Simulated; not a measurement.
Nb on a Sn site in SnO2, calculated

All numbers are calculated (PBEsol, collinear spin where a state has unpaired electrons to hold, no spin-orbit coupling; PAW set soft_2, 420 eV, k-mesh 3×3×3), not measured.

The relaxed host crystal (Kohn–Sham gap 0.92 eV over the whole zone):

```
CELL_PARAMETERS angstrom
4.76844 0.00000 0.00000
0.00000 4.76844 0.00000
0.00000 0.00000 3.21240
ATOMIC_POSITIONS crystal
Sn 0.50000 0.50000 0.50000
Sn 0.00000 0.00000 0.00000
O 0.19375 0.80625 0.50000
O 0.80625 0.19375 0.50000
O 0.30625 0.30625 0.00000
O 0.69375 0.69375 0.00000
```

Supercell of 24 atoms, rows of the matrix [[-1,1,0],[-1,-1,0],[1,0,2]] times the cell vectors; Nb on a Sn site at (0.500, 0.500, 0.500) in fractions of the cell above. Atoms are relaxed at the host's cell; charged cells sit in a uniform background. The cell loses 1 of its 8 Sn, so this is a heavily doped crystal.

Task: How does the lattice relax around the defect, and where do the electrons go?

Result: Distances from the Nb atom (Å), by shell of the perfect crystal:

```
shell  perfect crystal            charge +1  charge 0
  6 O             2.07  2.00 (1.99 to 2.02)      2.03
```

```json
{"charge": "+1", "moment of the cell (μB)": "0.00", "moment on Nb (μB)": "0.00", "gap of the cell on the mesh (eV)": "1.41", "carriers": "none in the bands"}
{"charge": "0", "moment of the cell (μB)": "0.91", "moment on Nb (μB)": "0.33", "gap of the cell on the mesh (eV)": "0.00", "carriers": "in a band of the host or near its edge"}
```

On this mesh the host's own supercell has a gap of 0.92 eV.

Task: What do these numbers say about the valence and the carriers?

Result: At charge 0 a carrier lies in a band of the host or at its edge (levels aligned by the semicore states), so it isn't shown to be bound to the defect (semilocal functionals spread carriers too far and can miss a bound one), and no level is taken from that state.

Task: Where are the charge-transition levels, and which charge is stable?

Result: No transition between neighbouring charges can be given. At the conduction band bottom the charges +1 and 0 tie once band filling is counted. Lowest charge for a Fermi level at the valence band top: +1, at mid gap: +1 (among the charges +1, 0). With the Fermi level at the valence band top the state +1 costs -4.49 eV, and -4.03 eV with the Fermi level at mid gap, which lies 0.46 eV above the valence band top; atoms are taken from and to the elements' standard states, where compounds of them would form first, so a negative cost isn't reached.

No formation energy is given for the neutral state, since the neutral cell holds a carrier in a band.

Relaxed cell at charge +1:

```
SnO2 Nb_Sn charge 1
1.0
    -4.7684    4.7684    0.0000
    -4.7684   -4.7684    0.0000
     4.7684    0.0000    6.4248
Nb Sn O
1 7 16
Direct
  0.6250 0.1250 0.2500
  0.8764 0.3764 0.7527
  0.1250 0.6250 0.2500
  0.3736 0.8736 0.7473
  0.5007 0.5007 0.0014
  0.7493 0.7493 0.4986
  0.9997 0.9997 0.9995
  0.2503 0.2503 0.5005
  0.9247 0.1250 0.2500
  0.1810 0.3754 0.7508
  0.4313 0.6250 0.2500
  0.6802 0.8746 0.7492
  0.3253 0.1250 0.2500
  0.5698 0.3754 0.7508
  0.8187 0.6250 0.2500
  0.0690 0.8746 0.7492
  0.5056 0.1944 0.0111
  0.7444 0.4333 0.4889
  0.0003 0.6954 0.0006
  0.2497 0.9449 0.4994
  0.5056 0.8167 0.0111
  0.7444 0.0556 0.4889
  0.0003 0.3051 0.0006
  0.2497 0.5546 0.4994
```

Caveats: semilocal functionals make gaps too small, which shifts levels too; small supercell, so energies and levels can be off by tenths of an eV; the atoms kept the symmetry of the start, so a distorted state could lie lower.

Run times: 6 of the runs behind this took 2.1 to 42 s of wall time each (median 10 s), on 8 threads of Arm Neoverse V1. Among them: PBEsol single point (24 atoms), 2.1 s; PBEsol cell relaxation (6 atoms), 5 s; PBEsol phonon run, 27 s; PBEsol relaxation (2 runs, 24 atoms), 16 to 42 s each. Launch command: `dft run input.yaml --threads 8 --pin off --max-ram 16384MiB --backend cpu --events-out ev --progress --plain --runs-dir out`. The times give a sense of scale, and aren't a controlled comparison. The machines were shared with other jobs. The program was a development build.
